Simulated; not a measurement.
LaSi3Ir:

```
Ir La Si
1.0
    -2.13900    2.13900    4.91500
     2.13900   -2.13900    4.91500
     2.13900    2.13900   -4.91500
Ir La Si
1 1 3
Direct
  0.65530 0.65530 0.00000
  0.00000 0.00000 0.00000
  0.41120 0.41120 0.00000
  0.26150 0.76150 0.50000
  0.76150 0.26150 0.50000
```

| Item | Value |
| --- | --- |
| Program | unnamed code |
| Task | relaxation of cell and atoms |
| Functional | PBEsol |
| Dispersion | D3(BJ) |
| Potentials or basis | built-in PAW |
| Cutoff | 420 eV (not typed: the program's choice for these potentials) |
| k mesh | 9 × 9 × 9 |
| Occupations | fermi-dirac, width 0.05 eV |
| Spin | no spin polarisation |

At the start: volume 17.99 Å³/atom.

Question: Where does the relaxation end?

Answer: It ends after 6 steps and the volume is 17.20 Å³/atom (-4.4 %); space group I4mm (No. 107, to 0.05 Å).

The path:
```csv
step,energy change (eV),largest force (eV/Å),volume (Å³)
1,0.0000,0.3194,89.95
2,-0.0697,0.1843,84.58
3,-0.0820,0.0478,86.08
4,-0.0822,0.0328,86.02
5,-0.0823,0.0040,85.98
6,-0.0816,0.0041,85.98
```

Final structure:
```xyz
5
Lattice="-2.1023 2.1023 4.8635 2.1023 -2.1023 4.8635 2.1023 2.1023 -4.8635" Properties=species:S:1:pos:R:3 pbc="T T T"
Ir    0.0000    0.0000    6.3464
La    0.0000    0.0000   -0.0025
Si    0.0000    0.0000    3.9994
Si    2.1023    0.0000    2.5589
Si    0.0000    2.1023    2.5589
```

Caveat: the plane-wave basis is chosen anew once the cell has moved, so the energies of steps on either side of that aren't comparable; pairwise dispersion overbinds metals, which lowers pressure and volume; the PAW data sets come from PBE, with cores solved anew for the run's functional, which leaves a small shift of forces and pressure.

Time and hardware: the PBEsol+D3(BJ) cell relaxation behind this (5 atoms in its input) took 63 s on 2 threads of Intel Xeon Platinum 8259CL (Skylake/Cascade Lake), with a peak memory of 0.56 GiB. Command: `dft run input.yaml --threads 2 --pin off --max-ram 5632MiB --backend cpu --events-out ev --progress --plain --runs-dir out`. The host was shared, and the program was a development build.
